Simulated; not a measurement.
What a change of settings does to a run on LaS

The cell is COD entry 9008660, as deposited and not checked against the literature; nothing was relaxed. It is an old determination, and later ones may differ.

First run: DFT, PBE, PAW with the program's default frozen-core files, fully relativistic files with spin-orbit coupling.

Command: `dft run input.yaml --threads 1 --pin off --max-ram 2048MiB --backend cpu --events-out ev --progress --plain --runs-dir out` The run took 24 s on 1 thread of Arm Neoverse V1, with other jobs on the host, peak memory 0.64 GiB.

```yaml
crystal:
  lattice:
    - [0.0, 2.921, 2.921]
    - [2.921, 0.0, 2.921]
    - [2.921, 2.921, 0.0]
  atoms:
    - { symbol: La, position: [0.0, 0.0, 0.0] }
    - { symbol: S, position: [0.5, 0.5, 0.5] }
kpoints:
  mp_grid: { grid: [9, 9, 9] }
  band_path:
    path:
      - [0.0, 0.0, 0.0]
      - [0.5, 0.0, 0.5]
      - [0.625, 0.25, 0.625]
      - [0.375, 0.375, 0.75]
      - [0.0, 0.0, 0.0]
      - [0.5, 0.5, 0.5]
      - [0.5, 0.25, 0.75]
      - [0.5, 0.0, 0.5]
    npoints: 5
scf:
  occupations: { method: fermi_dirac, width: 0.03 }
hamiltonian:
  xc: pbe
  pseudopotentials: { kind: paw_fr }
output:
  forces: true
  stress: true
  eigenvalues: true
  efg: { contact_densities: true }
  write_density: true
  write_potential: true
  elf: true
  volumetric_format: npy
magnetization:
  noncollinear: true
  spin_orbit: true
```

Result: converged; pressure 1.69 GPa; 7 SCF iterations.

The input is then changed:

```diff
@@ -21,7 +21,7 @@
     npoints: 5
 scf:
-  occupations: { method: fermi_dirac, width: 0.03 }
+  occupations: { method: gaussian, width: 0.005 }
 hamiltonian:
-  xc: pbe
+  xc: pbesol
   pseudopotentials: { kind: paw_fr }
 output:
@@ -30,8 +30,4 @@
   eigenvalues: true
   efg: { contact_densities: true }
-  write_density: true
-  write_potential: true
-  elf: true
-  volumetric_format: npy
 magnetization:
   noncollinear: true
```

Question: Predict the outcome of the changed run.

Answer: It converged; pressure -1.67 GPa; 7 SCF iterations.

The results part of its log:

```
SCF 1 converged in 7 iterations: F = -7055.871062 eV  dr2 = 8.83e-8
  greatest PAW one-centre occupation: 0.971 electrons in one spin orbital (limit 2), on the La atom at site 0 (counted from 0), in its partial waves of l = 0
NSCF: frozen V_eff on 36 k-points
SCF converged after 7 iterations
Magnetization: |M| = 0.0000 μB,  M = (+0.0000, +0.0000, +0.0000) μB
Absolute magnetization: 0.0000 μB (∫|m|)
  site 0: m = (+0.0000, +0.0000, +0.0000) μB, |m| = 0.0000 μB  (R = 1.20 Å)
  site 1: m = (+0.0000, +0.0000, +0.0000) μB, |m| = 0.0000 μB  (R = 1.20 Å)
Free energy (F): -7055.871062 eV
Harris-Foulkes:  -7055.871062 eV  (|F-HF|=7.60e-8)
Internal energy: -7055.870940 eV  (E = F + TS)
E sigma→0 (E₀):  -7055.871001 eV
Entropy (-TS):   -0.000122 eV (-0.061 meV/atom)
Fermi energy:    11.593778 eV
--- Per-component energies (eV) ---
  E_band       = -21.582455
  E_kinetic    = 300.814227
  E_local      = -387.572448  (includes V_loc(G=0)·N_el)
  E_nonlocal   = 126.282965
  E_hartree    = 123.224038
  E_xc         = -235.694812
  E_vxc        = -236.276230  (∫ρ·V_xc dr)
  E_paw        = -5918.751830  (= ΣΔE_a)
  E_vpaw       = -71.276316  (= ΣTr[D̂ρ^β])
  E_aug_tail   = 0.000002  (compensation charges beyond the density's cutoff)
  E_ewald      = -1064.405534
  E_core_change = 0.232452  (= ΣΔE_core)
  E_smearing   = -0.000122  (= −TS)
  E_closure    = 0.000000  (closes the sum)
  Σ components = -7055.871062   (vs F -7055.871062, Δ=0.00e0)
--- Forces (eV/Å), atoms counted from 1 ---
  atom   1  La    -0.00000000     0.00000000    -0.00000000
  atom   2  S      0.00000000     0.00000000     0.00000000
  max |Σ_I F_I| component: 9.60e-30 eV/Å
--- Stress (GPa, compression-positive) ---
       -1.668510      -0.000000       0.000000
        0.000000      -1.668510       0.000000
        0.000000       0.000000      -1.668510
  P = ⅓ Tr σ = -1.6685 GPa (-16.685 kbar)
--- PAW observables at the nuclei: V_zz in 10²¹ V/m², potentials from the cell's mean, atoms counted from 1 ---
  atom   1  La V_zz =    -0.000000   η = 0.0000   by run symmetry: forbidden
            electrostatic potential = -9889.663782 V   contact ρ = 2252824.054237 e/Å³
  atom   2  S  V_zz =    +0.000000   η = 0.0000   by run symmetry: forbidden
            electrostatic potential = -1638.169451 V   contact ρ = 19700.096378 e/Å³
--- Band table (eV; the first three rows and the last of 35) ---
  k-point 0: bands = ["-21.2886", "-21.2886", "-6.5399", "-6.5399", "-4.0627", "-4.0627", "-4.0627", "-4.0627", "-2.1975", "-2.1975", "8.3396", "8.3396", "8.4988", "8.4988", "8.4988", "8.4988", "11.8156", "11.8156", "11.8156", "11.8156", "11.9043", "11.9043", "12.8408", "12.8408", "12.8408", "12.8408"]
  k-point 1: bands = ["-21.2793", "-21.2793", "-6.5861", "-6.5861", "-4.2585", "-4.2585", "-4.0703", "-4.0703", "-1.9319", "-1.9319", "7.9964", "7.9964", "8.1724", "8.1724", "8.2345", "8.2345", "11.7829", "11.7829", "11.9982", "11.9982", "12.0535", "12.0535", "13.0965", "13.0965", "13.1068", "13.1068"]
  k-point 2: bands = ["-21.2555", "-21.2555", "-6.7102", "-6.7102", "-4.6012", "-4.6012", "-4.0892", "-4.0892", "-1.4003", "-1.4003", "7.1718", "7.1718", "7.6505", "7.6505", "7.7054", "7.7054", "11.8555", "11.8555", "12.4541", "12.4541", "12.4951", "12.4951", "13.3751", "13.3751", "13.4091", "13.4091"]
  k-point 34: bands = ["-21.1849", "-21.1849", "-6.9061", "-6.9061", "-4.7810", "-4.7810", "-4.5474", "-4.5474", "-1.4349", "-1.4349", "6.9490", "6.9490", "7.7579", "7.7579", "8.0176", "8.0176", "11.8023", "11.8023", "12.5101", "12.5101", "13.3273", "13.3273", "13.4978", "13.4978", "13.5519", "13.5519"]
```
